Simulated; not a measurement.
**YS (Fm-3m)**

Computed with an electronic-structure code, DFT PBEsol, scalar-relativistic, plane waves, PAW.

Settings: cutoff 420 eV, Γ-centred mesh 14×14×14 on the computed 2-atom cell, Gaussian smearing of 0.10 eV; no spin polarisation.

The structure is relaxed at this level of theory with its symmetry kept. Whether it is the stable form of this composition wasn't checked.

```
CELL_PARAMETERS angstrom
0.00000 2.73018 2.73018
2.73018 0.00000 2.73018
2.73018 2.73018 0.00000
ATOMIC_POSITIONS crystal
Y 0.50000 0.50000 0.50000
S 0.00000 0.00000 0.00000
```

(1) Formation energy from the elements' standard states (uncorrected)?

(2) Density of states at the Fermi level?

(3) Löwdin character within 0.5 eV of the Fermi level?

(4) Bulk modulus?

(5) Its pressure derivative?

(6) Bader charges (e)?

Spin polarisation was left out, and a magnetic state may lie lower.

Results:

(1) -2.146 eV/atom.

(2) 0.90 states/eV per cell.

(3) Y 4d 80 %, S 3p 10 %, unprojected 7 %.

(4) 103 GPa.

(5) 4.3.

(6) Y (1 in the cell) 1.62, S (1 in the cell) -1.62.

Cost: 11 of the runs behind this (inputs of 2 to 32 atoms) took 1.7 to 20 s of wall time each (median 3.6 s), on 1 to 8 threads of Arm Neoverse V1 or Arm Neoverse V2 (where recorded). Some hosts were shared with other jobs. The program was a development build.
